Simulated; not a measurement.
Input and command of a plane-wave DFT calculation:

```yaml
crystal:
  lattice:
    - [4.0010046533, 0.0, 5.0e-07]
    - [-2.0005023266, 3.4649716704, -4.999e-07]
    - [2.0005026788, -1.1549907601, 2.8470406884]
  atoms:
    - { symbol: Cu, position: [0.0120158234, -0.0120158234, -0.0360474418] }
    - { symbol: Cl, position: [0.7379841766, 0.2620158234, 0.7860474418] }
basis:
  ecutwfc: 420
kpoints:
  mp_grid: { grid: [9, 9, 12] }
  band_path: { path: [VBM, CBM], npoints: 2 }
hamiltonian:
  xc: pbesol
scf:
  occupations: { method: gaussian, width: 0.02 }
output:
  forces: true
  stress: true
  eigenvalues: true
```

```bash
dft run input.yaml --threads 2 --pin off --max-ram 5120MiB --backend cpu --events-out ev --progress --plain --runs-dir out
```

Processor: Intel(R) Xeon(R) Platinum 8259CL CPU @ 2.50GHz (Skylake/Cascade Lake), 2 threads, on a host shared with other jobs.

**Question.** Estimate time, memory and problem size.

**Answer.** About 20 s on 2 threads of Intel(R) Xeon(R) Platinum 8259CL CPU @ 2.50GHz (Skylake/Cascade Lake), on a shared host, peak memory 0.53 GiB. It solves 17 bands at 275 k points (the mesh reduced by the symmetry that the task leaves, which can be less than the crystal's) with about 771 plane waves, in 7 SCF iterations.
